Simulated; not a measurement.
Debugging cell relaxations under several functionals of CdSe, space group F-43m (the Python package of the program (0.2.0)).

Contents of `POSCAR`:
```text
CdSe
1.0
   0.00000000    3.07027120    3.07027120
   3.07027120    0.00000000    3.07027120
   3.07027120    3.07027120    0.00000000
Cd Se
1 1
Direct
   0.00000000    0.00000000    0.00000000
   0.75000000    0.75000000    0.75000000
```

`lattice_cdse.py`
```python
"""How the lattice of CdSe depends on the functional."""

import dft as az
from ase.io import read
import numpy as np

def edges_and_angles(cell):
    cell = np.asarray(cell)
    a, b, c = np.linalg.norm(cell, axis=1)
    cosines = cell[1] @ cell[2] / (b * c), cell[0] @ cell[2] / (a * c), cell[0] @ cell[1] / (a * b)
    return (a, b, c, *np.degrees(np.arccos(cosines)))

atoms = read("POSCAR", format="vasp")
system = az.Crystal.from_ase(atoms)

calc = (
    system.calculation()
    .basis(550)  # a bare number is in eV
    .kpoints(6, 6, 6)
    .occupations("fixed")  # whole-number filling, right only where there is a gap
    .relax(cell=True, force_tolerance=0.05, max_steps=30, fix_cell=["z"])
)

levels = [("pbesol", "none"), ("lda", "none"), ("r2scan", "none"), ("pbe", "d3bj")]
print("level            a       b       c    alpha   beta  gamma  V/atom  steps")
for name, dispersion in levels:
    seen = []
    run = calc.functional(name, dispersion=dispersion).session().plan()
    result = run.execute(on_event=lambda e: seen.append(e) if e["event"] == "relax_step" else None)
    cell = result.lattice.cell_ang
    label = name if dispersion == "none" else f"{name}+{dispersion}"
    print("{:13s} {:7.4f} {:7.4f} {:7.4f} {:6.2f} {:6.2f} {:6.2f}".format(label, *edges_and_angles(cell)), f"{abs(np.linalg.det(cell)) / len(result.lattice.sites):7.3f} {len(seen):5d}")
```

```console
$ python lattice_cdse.py
Traceback (most recent call last):
  File "lattice_cdse.py", line 21, in <module>
    .relax(cell=True, force_tolerance=0.05, max_steps=30, fix_cell=["z"])
     ~~~~~^^^^^^^^^^^^^^^^^^^^^^^^^^^^^^^^^^^^^^^^^^^^^^^^^^^^^^^^^^^^^^^
  ...
dft.errors.InputError: .relax(fix_cell[0]='z'): not one of a, b, c, alpha, beta, gamma, b/a, c/a, c/b, volume, angles, shape  [relax.cell.fix[]]
```
(Library frames cut from the traceback.)

Find the fault and give the corrected script.

The fault: unknown cell word. Mended:

```diff
--- before
+++ after
@@ -20,3 +20,3 @@
     .occupations("fixed")  # whole-number filling, right only where there is a gap
-    .relax(cell=True, force_tolerance=0.05, max_steps=30, fix_cell=["z"])
+    .relax(cell=True, force_tolerance=0.05, max_steps=30)
 )
```

The mended script runs so:

```console
$ python lattice_cdse.py
level            a       b       c    alpha   beta  gamma  V/atom  steps
pbesol         4.3014  4.3014  4.3014  60.00  60.00  60.00  28.138     4
lda            4.2485  4.2485  4.2485  60.00  60.00  60.00  27.112     5
r2scan         4.3373  4.3373  4.3373  60.00  60.00  60.00  28.849     4
pbe+d3bj       4.3219  4.3219  4.3219  60.00  60.00  60.00  28.541     4
```

What to keep in mind:
- Forces vanish by symmetry, so the ions can't move, and the end may be a saddle.
- Edges and angles are those of the cell as typed, here a primitive one, not of the conventional cell.
- This cell is a computed structure, which may not be the phase found in nature.
- Hardware and time: 49 s on 1 thread of Arm Neoverse V1, with other jobs on the host, peak memory 0.68 GiB.
